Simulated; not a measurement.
**Property card for MnCl₂**

Level of theory: DFT PBE+D3(BJ), scalar-relativistic, plane waves, PAW.

Plane waves to 420 eV, a k mesh through Γ of 9×9×9 on the computed 3-atom cell and Gaussian smearing (0.02 eV); collinear spin from starting moments 4.8 0.13 0.13 μB.

The structure is relaxed at this level of theory with its symmetry kept. Whether it is the stable form of this composition wasn't checked.

```
Mn Cl
1.0
     1.83029    1.05672    5.81906
    -1.83029    1.05672    5.81906
     0.00000   -2.11344    5.81906
Mn Cl
1 2
Direct
  0.00000 0.00000 0.00000
  0.25373 0.25373 0.25373
  0.74627 0.74627 0.74627
```

```
Space group                                                 : R-3m (No. 166)
Volume per atom                                             : 151.9 bohr³
Kohn–Sham band gap                                          : 1.58 eV
Löwdin character of the top 1 eV of the valence band        : Mn 3d 55 %, Cl 3p 44 %
Löwdin character of the lowest 1 eV of the conduction band  : Mn 3d 94 % (semilocal functionals without a Hubbard U place empty 3d levels too low)
Bader charges (e)                                           : Mn (1 in the cell) 1.34, Cl (2 in the cell) -0.67
Total moment                                                : 5.00 μB per cell
Site moments (μB; atoms counted from 1 over the whole cell) : Mn (atom 1) 4.36, Cl (atom 2) 0.12, Cl (atom 3) 0.12
```

The cell holds one magnetic atom, so it can only be ferromagnetic; an antiferromagnetic order may lie lower.

Only this magnetic start was tried.

Timing: the run behind this (3 atoms in its input, 2 SCF iterations) took 48 s (wall time) on one thread (processor not recorded). The program was a development build.
